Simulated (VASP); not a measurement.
TiNi:

```xyz
2
Lattice="2.9881 0.0000 0.0000 0.0000 2.9881 0.0000 0.0000 0.0000 2.9881" Properties=species:S:1:pos:R:3 pbc="T T T"
Ni    0.0000    0.0000    0.0000
Ti    1.4940    1.4940    1.4940
```

The cell comes from a database or a generator and needn't be the stable form of this composition.

Base run:

| Quantity | Value |
| --- | --- |
| Program | VASP 6.6.1 |
| Functional | PBE |
| Potentials or basis | VASP PAW PBE potentials, release 64 (Ni, Ti_sv) |
| Cutoff | 520 eV |
| k mesh | 7 × 7 × 7 |
| Occupations | fermi-dirac, width 0.05 eV |
| Spin | collinear spin, antiferromagnetic start |
| Starting moments | [1.0, -1.0] μB |
| Hubbard terms | Ni d U = 8 eV, Ti d U = 8 eV |

Its results: net moment 0.70 μB per cell.

Task: The run is repeated on the same cell with these changes: hubbard terms from Ni d U = 8 eV, Ti d U = 8 eV to Ni d U = 3 eV, Ti d U = 3 eV. What comes out?

Result: Net moment 0.00 μB per cell.

Caveats: the U is typed as a test and isn't derived for this compound.

Of two timed runs behind this (inputs of 2 atoms), the shorter took 42 s of wall time and the longer 60 s, on one MPI rank of Intel Xeon Platinum 8375C (Ice Lake). Launch command: `mpirun -np 1 vasp_std > vasp.out`. The hosts were shared with other jobs.
